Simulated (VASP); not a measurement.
# BiTe3 (R3m) in VASP: single point with PBE

Aim: the single point of BiTe3 with PBE.

All numbers are computed with VASP 6.6.1; they aren't measurements. Logs are shortened: lines on timing, memory, paths and dates and some standing lists are left out, and cuts for length are marked.

**1. The cell of the first run**

It takes space group R3m (No. 160, trigonal). The conventional cell has a = 4.452 Å, b = 4.452 Å, c = 26.026 Å, α = 90.00°, β = 90.00°, γ = 120.00°. Bi (site symmetry 3m) is surrounded by 6 Te at 3.36 to 3.47 Å. Te (site symmetry 3m) has 6 Te at 3.16 to 3.47 Å as nearest neighbours. Around Te (site symmetry 3m) lie 3 Te at 3.16 Å and 3 Bi at 3.47 Å. Te (site symmetry 3m) has 3 Bi at 3.36 Å and 3 Te at 3.47 Å as nearest neighbours.

The cell comes from a database or a generator and needn't be the stable form of this composition.

**2. Single point, PBE (strained and moved within the space group)**

The input, INCAR:

```
PREC = Accurate
ENCUT = 520
EDIFF = 1E-7
ISMEAR = 0
SIGMA = 0.1
LREAL = False
LASPH = True
NELM = 100
ALGO = Fast
ISIF = 2
LWAVE = False
LCHARG = False
GGA = PE
NBANDS = 24
```

The input, KPOINTS:

```
Automatic mesh
0
Gamma
  12 12 12
```

The input, POSCAR:

```
BiTe3
1.0
    2.2258923321      1.2851195371      8.6751774450
   -2.2258923321      1.2851195371      8.6751774450
    0.0000000000     -2.5702390743      8.6751774450
Bi Te
1 3
Direct
    0.3911775148      0.3911775148      0.3911775148
    0.2310441565      0.2310441565      0.2310441565
    0.9683917101      0.9683917101      0.9683917101
    0.8078856186      0.8078856186      0.8078856186
```

Potentials or basis: VASP PAW PBE potentials, release 64 (Bi_d, Te).

Run with:

```sh
cat potpaw_PBE.64/Bi_d/POTCAR potpaw_PBE.64/Te/POTCAR > POTCAR
mpirun -np 1 vasp_std > vasp.out
```

OUTCAR:

```text
PREC = Accurate
   ENCUT = 520
   EDIFF = 1E-7
   ISMEAR = 0
   LREAL = False
   LASPH = True
   NELM = 100
   ISIF = 2
   GGA = PE

 ion  position               nearest neighbor table
   1  0.391  0.391  0.391-   4 3.36   4 3.36   4 3.36   3 3.47   3 3.47   3 3.47
   2  0.231  0.231  0.231-   3 3.16   3 3.16   3 3.16   4 3.47   4 3.47   4 3.47
   3  0.968  0.968  0.968-   2 3.16   2 3.16   2 3.16   1 3.47   1 3.47   1 3.47
   4  0.808  0.808  0.808-   1 3.36   1 3.36   1 3.36   2 3.47   2 3.47   2 3.47

  LATTYP: Found a trigonal (rhomboedric) cell.
 ALAT       =     9.0479186889
 COS(alpha) =     0.8789566529

  Lattice vectors:

 A1 = (   2.2258923321,   1.2851195371,   8.6751774450)
 A2 = (  -2.2258923321,   1.2851195371,   8.6751774450)
 A3 = (   0.0000000000,  -2.5702390743,   8.6751774450)

Analysis of symmetry for initial positions (statically):
=====================================================================
 Subroutine PRICEL returns:
 Original cell was already a primitive cell.

 Routine SETGRP: Setting up the symmetry group for a
 trigonal (rhombohedral) supercell.

 Subroutine GETGRP returns: Found  6 space group operations
 (whereof  6 operations were pure point group operations)
 out of a pool of 12 trial point group operations.

The static configuration has the point symmetry C_3v.

Analysis of symmetry for dynamics (positions and initial velocities):
=====================================================================
 Subroutine PRICEL returns:
 Original cell was already a primitive cell.

 Routine SETGRP: Setting up the symmetry group for a
 trigonal (rhombohedral) supercell.

 Subroutine GETGRP returns: Found  6 space group operations
 (whereof  6 operations were pure point group operations)
 out of a pool of 12 trial point group operations.

The dynamic configuration has the point symmetry C_3v.

 Subroutine INISYM returns: Found  6 space group operations
 (whereof  6 operations are pure point group operations),
 and found     1 'primitive' translations

----------------------------------------------------------------------------------------

                                     Primitive cell

  volume of cell :     148.8940

  direct lattice vectors                    reciprocal lattice vectors
     2.225892332  1.285119537  8.675177445     0.224629014  0.129689622  0.038423806
    -2.225892332  1.285119537  8.675177445    -0.224629014  0.129689622  0.038423806
     0.000000000 -2.570239074  8.675177445     0.000000000 -0.259379243  0.038423806

  length of vectors
     9.047918689  9.047918689  9.047918689     0.262209803  0.262209803  0.262209803

  position of ions in fractional coordinates (direct lattice)
     0.391177515  0.391177515  0.391177515
     0.231044156  0.231044156  0.231044156
     0.968391710  0.968391710  0.968391710
     0.807885619  0.807885619  0.807885619

  ion indices of the primitive-cell ions
   primitive index   ion index
                 1           1
                 2           2
                 3           3
                 4           4

----------------------------------------------------------------------------------------

 KPOINTS: Automatic mesh

Automatic generation of k-mesh.
 Grid dimensions read from file:
 generate k-points for:   12   12   12

 Generating k-lattice:

  Cartesian coordinates                     Fractional coordinates (reciprocal lattice)
     0.018719085  0.010807468  0.003201984     0.083333333  0.000000000  0.000000000
    -0.018719085  0.010807468  0.003201984     0.000000000  0.083333333  0.000000000
     0.000000000 -0.021614937  0.003201984     0.000000000  0.000000000  0.083333333

  Length of vectors
     0.021850817  0.021850817  0.021850817

  Shift w.r.t. Gamma in fractional coordinates (k-lattice)
     0.000000000  0.000000000  0.000000000

 Subroutine IBZKPT returns following result:
 ===========================================

 Found    189 irreducible k-points:

 Following reciprocal coordinates:
            Coordinates               Weight
  0.000000  0.000000  0.000000      1.000000
  0.083333  0.000000  0.000000      6.000000
  0.166667  0.000000  0.000000      6.000000
  0.250000  0.000000 -0.000000      6.000000
  0.333333  0.000000 -0.000000      6.000000
  0.416667  0.000000 -0.000000      6.000000
[... 16 lines left out ...]
  0.500000  0.166667  0.000000     12.000000
 -0.416667  0.166667 -0.000000     12.000000
 [... further k-points ...]
   k-points           NKPTS =    189   k-points in BZ     NKDIM =    189   number of bands    NBANDS=     24
   number of dos      NEDOS =    301   number of ions     NIONS =      4
   total plane-waves  NPLWV = 343000
   dimension x,y,z NGX =    70 NGY =   70 NGZ =   70
   dimension x,y,z NGXF=   140 NGYF=  140 NGZF=  140
   ions per type =               1   3
   NGX,Y,Z   is equivalent  to a cutoff of  12.86, 12.86, 12.86 a.u.
   NGXF,Y,Z  is equivalent  to a cutoff of  25.72, 25.72, 25.72 a.u.
 SYSTEM =  unknown system
   PREC   = accura    normal or accurate (medium, high low for compatibility)
   ISTART =      0    job   : 0-new  1-cont  2-samecut
   ICHARG =      2    charge: 1-file 2-atom 10-const
   ISPIN  =      1    spin polarized calculation?
   LNONCOLLINEAR =      F non collinear calculations
   LSORBIT =      F    spin-orbit coupling
   LASPH  =      T    aspherical Exc in radial PAW
   ENCUT  =  520.0 eV  38.22 Ry    6.18 a.u.  16.82 16.82 16.82*2*pi/ulx,y,z
   NELM   =    100;   NELMIN=  2; NELMDL= -5     # of ELM steps
   EDIFF  = 0.1E-06   stopping-criterion for ELM
   LREAL  =      F    real-space projection
   EDIFFG = 0.1E-05   stopping-criterion for IOM
   NSW    =      0    number of steps for IOM
   IBRION =     -1    ionic relax: 0-MD 1-quasi-New 2-CG
   NFREE  =      0    steps in history (QN), initial steepest desc. (CG)
   ISIF   =      2    stress and relaxation
   ISYM   =      2    0-nonsym 1-usesym 2-fastsym
   POTIM  = 0.5000    time-step for ionic-motion
   TEBEG  =    0.0;   TEEND  =   0.0 temperature during run
   PSTRESS=    0.0 pullay stress
   NELECT =      33.0000    total number of electrons
   NUPDOWN=      -1.0000    fix difference up-down
   EMIN   =  10.00;   EMAX   =-10.00  energy-range for DOS
   EFERMI =   0.00;   METHOD = LEGACY
   ISMEAR =     0;   SIGMA  =   0.10  broadening in eV -4-tet -1-fermi 0-gaus
   EFERMI_NEDOS =   21; number of points for ismear=-14 and -15
   IALGO  =     68    algorithm
   IMIX   =      4    mixing-type and parameters
     AMIX     =   0.40;   BMIX     =  1.00
     AMIX_MAG =   1.60;   BMIX_MAG =  1.00
  volume/ion in A,a.u.               =      37.22       251.20
  Fermi-wavevector in a.u.,A,eV,Ry     =   0.990726  1.872201 13.354645  0.981539
  Thomas-Fermi vector in A             =   2.122417
   LORBIT       =      0    0 simple, 1 ext, 2 COOP (PROOUT), +10 PAW based schemes
   GGA     = PE    functional components
   LHFCALC =     F    Hartree Fock is set to
   AEXX    =    0.0000 exact exchange contribution
   IVDW    =     0    specifies the selected vdW correction
   LEPSILON=     F    determine dielectric tensor
   LRPA    =     F    only Hartree local field effects (RPA)
 non-spin polarized calculation
 RMM-DIIS sequential band-by-band and
 Gauss-broadening in eV      SIGMA  =   0.10
  energy-cutoff  :      520.00
  volume of cell :      148.89
 maximum number of plane-waves:      4036
 NGX is ok and might be reduce to    70
   NGX = 33   NGY = 33   NGZ = 33

 number of electron      33.0000000 magnetization

 Free energy of the ion-electron system (eV)
  ---------------------------------------------------
  ext. energy  EPLUGINS =         0.00000000
  ---------------------------------------------------
  free energy    TOTEN  =       -12.65526061 eV

  energy without entropy =      -12.63823836  energy(sigma->0) =      -12.64674949

 E-fermi :   5.1158     XC(G=0):  -8.8856

 val. band max:        5.1149323698   @ k =   0.2500   0.2500   0.2500
 cond. band min:       5.1220982733   @ k =  -0.0833   0.0833   0.0833
 fundamental gap:      0.0071659036
 Fermi energy:         5.1157824686

 k-point     1 :       0.0000    0.0000    0.0000
  band No.  band energies     occupation
      1     -17.8951      2.00000
      2     -17.8929      2.00000
      3     -17.8929      2.00000
      4     -17.8861      2.00000
      5     -17.8861      2.00000
      6      -7.7447      2.00000
[... 16 lines left out ...]
     23      10.5469      0.00000
     24      11.4223      0.00000

 k-point     2 :       0.0833    0.0000    0.0000
  band No.  band energies     occupation
      1     -17.8948      2.00000
      2     -17.8929      2.00000
      3     -17.8922      2.00000
      4     -17.8865      2.00000
      5     -17.8862      2.00000
      6      -7.6934      2.00000
[... 16 lines left out ...]
     23      10.5728      0.00000
     24      11.0770      0.00000

 k-point     3 :       0.1667    0.0000    0.0000
  band No.  band energies     occupation
      1     -17.8945      2.00000
      2     -17.8923      2.00000
      3     -17.8904      2.00000
      4     -17.8876      2.00000
      5     -17.8864      2.00000
      6      -7.5418      2.00000
[... 16 lines left out ...]
     23      10.0961      0.00000
     24      11.1866      0.00000

 k-point     4 :       0.2500    0.0000   -0.0000
  band No.  band energies     occupation
      1     -17.8949      2.00000
      2     -17.8907      2.00000
      3     -17.8890      2.00000
      4     -17.8880      2.00000
      5     -17.8865      2.00000
      6      -7.2983      2.00000
[... 16 lines left out ...]
     23      10.5865      0.00000
     24      10.9524      0.00000

 k-point     5 :       0.3333    0.0000   -0.0000
  band No.  band energies     occupation
      1     -17.8955      2.00000
      2     -17.8904      2.00000
      3     -17.8889      2.00000
      4     -17.8873      2.00000
      5     -17.8849      2.00000
      6      -6.9826      2.00000
[... 451 lines left out ...]
 k-point    22 :       0.4167    0.1667    0.0000
  band No.  band energies     occupation
      1     -17.8930      2.00000
      2     -17.8905      2.00000
      3     -17.8903      2.00000
      4     -17.8878      2.00000
      5     -17.8846      2.00000
      6      -6.8306      2.00000
[... 16 lines left out ...]
     23      10.5945      0.00000
     24      10.9814      0.00000

 k-point    23 :       0.5000    0.1667    0.0000
  band No.  band energies     occupation
      1     -17.8933      2.00000
      2     -17.8910      2.00000
      3     -17.8885      2.00000
      4     -17.8881      2.00000
      5     -17.8840      2.00000
      6      -6.4972      2.00000
[... 16 lines left out ...]
     23      10.4839      0.00000
     24      11.7796      0.00000

 k-point    24 :      -0.4167    0.1667   -0.0000
  band No.  band energies     occupation
      1     -17.8935      2.00000
      2     -17.8913      2.00000
      3     -17.8883      2.00000
      4     -17.8875      2.00000
      5     -17.8839      2.00000
      6      -6.3181      2.00000
[... 16 lines left out ...]
     23      10.6709      0.00000
     24      12.5525      0.00000

 [... further k-points ...]
[... 5 lines left out ...]
  --------------------------------------------------------------------------------------
  -------------------------------------------------------------------------------------
  Total       -2.7940181     -2.7940181     -4.3761105      0.0000000      0.0000000      0.0000000
  in kB      -30.0650895    -30.0650895    -47.0892271      0.0000000      0.0000000      0.0000000
  external PRESSURE =     -35.7398021 kB  Pullay stress =       0.0000000 kB

 VOLUME and BASIS-vectors are now :
 -----------------------------------------------------------------------------
  energy-cutoff  :      520.00
  volume of cell :      148.89
      direct lattice vectors                 reciprocal lattice vectors
     2.225892332  1.285119537  8.675177445     0.224629014  0.129689622  0.038423806
    -2.225892332  1.285119537  8.675177445    -0.224629014  0.129689622  0.038423806
     0.000000000 -2.570239074  8.675177445     0.000000000 -0.259379243  0.038423806

 POSITION                                       TOTAL-FORCE (eV/Angst)
 -----------------------------------------------------------------------------------
      0.00000     -0.00000     10.18060         0.000000     -0.000000      0.449321
      0.00000     -0.00000      6.01305         0.000000      0.000000     -0.819784
      0.00000     -0.00000     25.20291         0.000000     -0.000000      1.023100
      0.00000     -0.00000     21.02565         0.000000      0.000000     -0.652637
 -----------------------------------------------------------------------------------
    total drift:                               -0.000000     -0.000000      0.000169

  FREE ENERGIE OF THE ION-ELECTRON SYSTEM (eV)
  ---------------------------------------------------
  free  energy   TOTEN  =       -12.6552606126 eV

  energy  without entropy=      -12.6382383579  energy(sigma->0) =      -12.64674949
```

Run time: 42 min. Hardware: 1 thread of Intel Xeon Platinum 8488C (Sapphire Rapids), shared host; peak memory 1.1 GiB.

Results:

```
Free energy            : -12.6553 eV
Pressure               : -3.6 GPa
Largest force          : 1.023 eV/Å
Band gap on the k mesh : none (metal or under the smearing width)
```

Forces in eV/Å, atoms in the order of the input:
```
Bi   0.000  0.000  0.449
Te   0.000  0.000 -0.820
Te   0.000  0.000  1.023
Te   0.000  0.000 -0.653
```

Levels at points of the mesh, in eV from the Fermi level:
```csv
k point,band 14,band 15,band 16,band 17,band 18,band 19
"(0.00, 0.00, 0.00)",-0.82,-0.82,-0.69,-0.20,-0.20,1.31
"(0.50, 0.00, 0.00)",-2.08,-1.83,-0.72,-0.38,0.71,1.41
"(0.50, 0.50, 0.00)",-2.65,-1.45,-0.54,-0.31,0.48,1.83
"(0.50, 0.50, 0.50)",-1.06,-1.06,0.09,0.09,0.70,1.28
```

Caveat: spin-orbit coupling is left out, which moves the levels of the heavy elements; forces of over 1 eV/Å show positions far from the minimum, so gaps and moduli don't describe the material at rest.
